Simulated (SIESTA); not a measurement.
Crystal: MnAu.

```
Au Mn
1.0
     3.20776    0.00000    0.00000
     0.00000    3.20776    0.00000
     0.00000    0.00000    3.20776
Au Mn
1 1
Direct
  0.00000 0.00000 0.00000
  0.50000 0.50000 0.50000
```

The cell comes from a database or a generator and needn't be the stable form of this composition.

Base run:

* Program: SIESTA 5.4.2
* Functional: PBE
* Potentials or basis: PseudoDojo 0.4 standard (PBE files)
* Basis: DZP (energy shift 0.003 Ry; two zetas on semicore shells)
* Grid cutoff: 800 Ry
* Energy shift: 0.003 Ry
* k mesh: 8 × 8 × 8
* Occupations: fermi-dirac, width 0.05 eV
* Spin: collinear spin, ferromagnetic start
* Starting moments: [0.0, 4.0] μB
* Fixed moment: 2 μB

Its results: pressure -11.1 GPa; site moments Au -0.32; Mn +2.32 μB.

Problem. The run is repeated on the same cell with these changes: fixed moment from 2 μB to 5 μB. What comes out?

Solution. Pressure 8.4 GPa; site moments Au +0.12; Mn +4.88 μB.

Caveats: short orbitals over semicore shells can move pressures by several GPa; the basis of atomic orbitals isn't converged, which shifts pressures, moduli and gaps; the total moment is fixed, so each spin has its own Fermi level; the moment is held away from its start (some runs).

Timing: of two timed runs behind this (PBE single point; inputs of 2 atoms), the shorter needed 2.1 min of wall time and the longer 3 min, on one thread of Intel Xeon Platinum 8259CL (Skylake/Cascade Lake). Launch command of the longer: `siesta MnAu.fdf > MnAu.out 2>&1`. The hosts were shared with other jobs.
